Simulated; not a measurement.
## Ta2Tl4S11: gradients before and after relaxing the atoms

Start: a computed structure from the Materials Project (it need not be an observed phase).

```cif
data_Ta2Tl4S11
_symmetry_space_group_name_H-M 'P-1'
_symmetry_Int_Tables_number 2
_cell_length_a 8.0019
_cell_length_b 9.0165
_cell_length_c 13.3193
_cell_angle_alpha 72.135
_cell_angle_beta 89.209
_cell_angle_gamma 85.251
loop_
_atom_site_label
_atom_site_type_symbol
_atom_site_symmetry_multiplicity
_atom_site_Wyckoff_symbol
_atom_site_fract_x
_atom_site_fract_y
_atom_site_fract_z
Ta1 Ta 2 i 0.6644 0.8906 0.8093
Ta3 Ta 2 i 0.8754 0.6371 0.6950
Tl5 Tl 2 i 0.7579 0.5797 0.4149
Tl7 Tl 2 i 0.4987 0.7264 0.1143
Tl9 Tl 2 i 0.7840 0.0357 0.4271
Tl11 Tl 2 i 0.9417 0.2384 0.0238
S13 S 2 i 0.9951 0.2927 0.4661
S15 S 2 i 0.6107 0.8082 0.6284
S17 S 2 i 0.9546 0.3558 0.7544
S19 S 2 i 0.8954 0.5110 0.1866
S21 S 2 i 0.6049 0.5716 0.6484
S23 S 2 i 0.6335 0.1390 0.6682
S25 S 2 i 0.2721 0.0428 0.0440
S27 S 2 i 0.4777 0.6843 0.8813
S29 S 2 i 0.2725 0.3980 0.1119
S31 S 2 i 0.0444 0.1328 0.2545
S33 S 2 i 0.4126 0.0716 0.7471
```

One atom of each set is listed.

All values are calculated (DFT, PBE, plane waves and PAW, scalar-relativistic, 420 eV cutoff, Γ-centred 4×4×3 k-points, Fermi–Dirac smearing 0.02 eV), not measured.

The largest force at the start is 0.36 eV/Å. Relaxing the ions at fixed cell moves them by 0.039 Å at most (atom 24, S) and 0.019 Å rms.

| site | moved (Å) | first shell before | first shell after | V_zz before (10²¹ V/m²) | η before |
| --- | --- | --- | --- | --- | --- |
| Ta1 | 0.016 | 7 S at 2.29–2.78 Å | 7 S at 2.30–2.76 Å | 14.74 | 0.43 |
| Ta3 | 0.007 | 7 S at 2.30–2.76 Å | 7 S at 2.32–2.74 Å | 16.08 | 0.55 |
| Tl7 | 0.012 | 4 S at 3.09–3.25 Å; also 5 S at 3.56–3.67 Å | 4 S at 3.09–3.25 Å; also 5 S at 3.56–3.67 Å | 8.20 | 0.73 |
| Tl9 | 0.016 | 6 S at 3.05–3.34 Å; also 1 S at 3.77 Å | 6 S at 3.05–3.34 Å; also 1 S at 3.74 Å | 8.76 | 0.67 |
| Tl11 | 0.027 | 9 S at 3.02–3.74 Å; also 1 Tl at 3.94 Å | 9 S at 3.01–3.76 Å; also 1 Tl at 3.94 Å | 13.52 | 0.94 |
| S13 | 0.022 | 1 Ta at 2.30 Å | 1 Ta at 2.32 Å | -4.33 | 0.45 |
| S23 | 0.039 | 1 S at 2.08 Å, 1 Ta at 2.44 Å, angle 66° | 1 S at 2.10 Å, 1 Ta at 2.44 Å, angle 66° | 23.5 | 0.41 |
| S25 | 0.011 | 1 Ta at 2.29 Å | 1 Ta at 2.30 Å | -3.86 | 0.95 |
| S31 | 0.023 | 2 Ta at 2.48–2.50 Å, angle 87°; also 2 Tl at 3.03–3.05 Å | 2 Ta at 2.49–2.51 Å, angle 86°; also 2 Tl at 3.03–3.05 Å | -6.20 | 0.19 |
| S33 | 0.010 | 1 S at 2.08 Å, 1 Ta at 2.47 Å, angle 64° | 1 S at 2.10 Å, 1 Ta at 2.48 Å, angle 64°; also 1 Tl at 3.09 Å | 21.2 | 0.49 |

Question: How do the gradients change?

Answer: 

```tsv
site	V_zz after	η after	change of V_zz
Ta1	13.84	0.49	-0.90
Ta3	15.41	0.55	-0.67
Tl7	8.24	0.75	+0.04
Tl9	8.46	0.65	-0.30
Tl11	13.53	0.89	+0.01
S13	-4.16	0.48	+0.17
S23	23.8	0.40	+0.32
S25	3.69	1.00	–
S31	-6.35	0.16	-0.15
S33	21.6	0.48	+0.40
```

The largest change of V_zz along a kept axis is on Ta1, from 14.74 to 13.84. In per cent, |V_zz| changes by -6 to -4 on Ta, -3 to +1 on Tl, -4 to +2 on S (all sites that start above 0.5, bar those whose gradient vanishes or changes sign or whose main axis turns by over 40°). On S25 the largest principal value lies along another axis in the second run, so the two V_zz can't be compared directly. The table leaves out 7 of the 17 sites, with |V_zz| up to 22.89; their tensors move by 0.56 at most along any direction. The statements above cover all sites.

Spin–orbit coupling is left out, which by the program's warning shifts gradients at and beside heavy atoms such as Tl by some per cent, and by up to a factor of two. With these PAW files V_zz is typically within 2 to 3 % of all-electron values, but misses above 10 % occur on Ta.

Of two timed runs behind this (inputs of 34 atoms), the shorter needed 2.1 min of wall time and the longer 7.1 min, on 4 threads of Arm Neoverse V2. Launch command: `dft run input.yaml --threads 4 --pin off --max-ram 8192MiB --backend cpu --events-out ev --progress --plain --runs-dir out`. The hosts were shared, so the times are rough. The program was a development build.
